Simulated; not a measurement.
## InMo3Se3, one structure, two calculations

Cell: a computed structure from the Materials Project (it need not be an observed phase).

Space group P6_3/m (No. 176); a = 9.2076, c = 4.5135 Å, γ = 120.00°.

```csv
site,Wyckoff,site symmetry,x,y,z
In,2c,-6..,0.3333,0.6667,0.2500
Mo,6h,m..,0.1572,0.9827,0.2500
Se,6h,m..,0.9657,0.6514,0.2500
```

One atom of each set is listed.

First run. Computed with an electronic-structure code: DFT, PBE, plane waves and PAW, scalar-relativistic, 420 eV cutoff, Γ-centred 4×4×7 k-points, Fermi–Dirac smearing 0.05 eV.

```tsv
site	V_zz (10²¹ V/m²)	η
In	4.80	0.00
Mo	-6.67	0.52
Se	6.15	0.92
```

Second run. The same atoms and settings, except that the functional is r2SCAN and the cutoff is 500 eV.

Question: Given the first result, estimate the second.

Answer: 

| site | V_zz | η | change of V_zz |
| --- | --- | --- | --- |
| In | 4.46 | 0.00 | -0.34 |
| Mo | -6.65 | 0.58 | +0.02 |
| Se | 6.41 | 0.86 | +0.26 |

The largest change of V_zz is on In, from 4.80 to 4.46. In per cent, |V_zz| changes by -7 on In, 0 on Mo, +4 on Se (all sites that start above 0.5).

Without spin–orbit coupling (the program notes it for In and Mo) the gradients can shift by some per cent, and by up to a factor of two, as the program warns.
For the second run: The largest force is 0.4 eV/Å, so the atoms aren't at the calculated equilibrium and relaxing them would move these values.

Run times: of two timed runs behind this (inputs of 14 atoms), the shorter took 81 s of wall time and the longer 2.6 min, on one thread of Arm Neoverse V1. Launch command: `dft run input.yaml --threads 1 --pin off --max-ram 2560MiB --backend cpu --events-out ev --progress --plain --runs-dir out`. The hosts were shared with other jobs. The program was a development build.
